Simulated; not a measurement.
# BaGaGeH, one cell by several methods

```
Ba Ga Ge H
1.0
     4.33204    0.00000    0.00000
    -2.16602    3.75166    0.00000
     0.00000    0.00000    5.26870
Ba Ga Ge H
1 1 1 1
Direct
  0.33333 0.66667 0.00000
  0.00000 0.00000 0.55060
  0.66667 0.33333 0.44630
  0.00000 0.00000 0.88300
```

Atom numbers follow the list: Ba1, Ga2, Ge3, H4.

The cell comes from COD entry 4124024, which wasn't checked; take it as a given geometry. The listed cell was then made from it by scaling, straining or moving an atom.

No spin–orbit coupling, which matters for the heavy atoms here.

All numbers are computed: DFT, PBEsol, PAW with the program's default frozen-core files, scalar-relativistic; DFT, PBEsol, all-electron PAW with datasets made for the crystal, scalar-relativistic; DFT, PBEsol, all-electron LAPW, scalar-relativistic.

For PAW: a Γ-centred 8×8×6 k mesh, Fermi–Dirac smearing of 0.02 eV, cutoff 420 eV, no spin polarisation; the PAW files were made with PBE, and the program remakes their frozen cores for this functional. The crystal-made all-electron datasets (AE datasets) take a cutoff of 360 eV at this cell. LAPW targets a basis error of 1 meV/atom. The runs share mesh, smearing and spin set-up. Plane-wave (PAW) pressures include the program's estimate of the Pulay term.

Stress and pressure are positive in compression.

The change that made this cell: equal xx and yy strain of -1 %.

No spin–orbit coupling: at heavy atoms the gradients can be off by tens of per cent for that reason.

```tsv
quantity	PAW	AE datasets	LAPW
pressure (GPa)	-1.83	-1.83	-1.83
stress xx (GPa)	-1.57	-1.56	-1.56
stress zz (GPa)	-2.36	-2.36	-2.36
force on Ge3, z (eV/Å)	0.035	0.034	0.034
force on H4, z (eV/Å)	-0.027	-0.028	-0.029
band gap (eV)	0.145	0.147	0.147
largest principal field gradient Vzz at Ba1 (10²¹ V/m²)	4.68	4.71	–
largest principal field gradient Vzz at Ga2 (10²¹ V/m²)	2.82	2.83	–
largest principal field gradient Vzz at Ge3 (10²¹ V/m²)	-7.48	-7.49	–
largest principal field gradient Vzz at H4 (10²¹ V/m²)	0.35	0.34	–
```

PAW's pressure differs from the LAPW value by about 0.01 GPa or less.

Run times: 3 timed runs behind this (inputs of 4 atoms) took 20 s to 2.8 min of wall time each, on one thread of Arm Neoverse V1. Launch command: `dft run input.yaml --threads 1 --pin off --max-ram 4096MiB --backend cpu --events-out ev --progress --plain --runs-dir out`. The hosts were shared with other jobs. The program was a development build.
